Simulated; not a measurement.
NF3 on a (111) slab of Al (Fm-3m (No. 225)), 3 planes, outer planes Al (top) and Al (bottom), 1 a cell of 27.5 Å², relaxed and still whole (its atoms last):

```xyz
16
Lattice="5.6324 0.0000 0.0000 -2.8162 4.8778 0.0000 0.0000 0.0000 24.7502" Properties=species:S:1:pos:R:3 pbc="T T T"
Al    1.4081    0.8130    8.0000
Al    0.0000    3.2519    8.0000
Al    4.2243    0.8130    8.0000
Al    2.8162    3.2519    8.0000
Al    2.8164    1.6235   10.2947
Al    1.4078    4.0627   10.2940
Al    0.0001    1.6236   10.2954
Al   -1.4079    4.0626   10.2944
Al   -1.4071    2.4338   12.5911
Al    0.0003   -0.0045   12.5916
Al    1.4083    2.4336   12.5903
Al    2.8161   -0.0047   12.5844
F     3.3069   -1.5727   16.3294
N     3.0014   -0.2729   15.9040
F     1.9372    0.0626   16.7500
F     4.0560    0.4668   16.4552
```

Computed with DFT PBE+D3(BJ), scalar-relativistic, plane waves, PAW. Settings: cutoff 420 eV, Γ-centred mesh 4×4×1 on the computed 16-atom cell, Gaussian smearing of 0.10 eV; no spin polarisation. The cell repeats along c with a dipole correction in the vacuum.

It binds with 0.14 eV a molecule against the clean slab and the free molecule (no zero-point or thermal terms); its shortest contact is N–Al 3.34 Å. Take first-order desorption with no barrier to adsorption, no reaction on the face and an assumed prefactor of 10^13 s⁻¹.

(1) How long does a molecule stay at 473 K?

(2) Where does its peak lie in a desorption experiment heated at 5 K/s?

(3) Is this physisorption or chemisorption?

Spin polarisation was left out, and a magnetic state may lie lower.

Answers

(1) τ = ν⁻¹·exp(E/k_BT) with k_BT = 0.0408 eV: E/k_BT = 3.4, so τ ≈ 3×10^-12 s. At about one hit a site a second (10⁻⁶ mbar) the coverage is near τ × 1 s⁻¹, so a layer needs more than atmospheric pressure.

(2) The peak obeys E/(k_B·T_p²) = (ν/β)·exp(−E/k_BT_p). Solving gives T_p ≈ 56 K (E/k_BT_p = 29.0). An error of 0.1 eV in E moves it by about 40 K, and larger molecules have larger prefactors, which lowers it.

(3) The tightest contact, N–Al 3.34 Å, is 1.74 times the sum of covalent radii, and deformation and lateral interaction add up to -0.03 eV; under 0.01 e cross the plane between them. This is physisorption.

Wall time of the runs, where recorded: PBE+D3(BJ) cell relaxation, 2.6 s on 2 threads; PBE+D3(BJ) single point (3 runs, 4 to 16 atoms), 3.5 to 11 s each on 4 threads; PBE+D3(BJ) relaxation (4 runs, 4 to 16 atoms), 6.5 s to 10 min each on 2 to 4 threads. They ran on various AMD EPYC, Arm Neoverse and Intel Xeon processors. Launch command of the longest: `dft run input.yaml --threads 4 --pin off --max-ram 10240MiB --backend cpu --events-out ev --progress --plain --runs-dir out`. Each time covers all that its run computed. The hosts were shared with other jobs. The program was a development build.
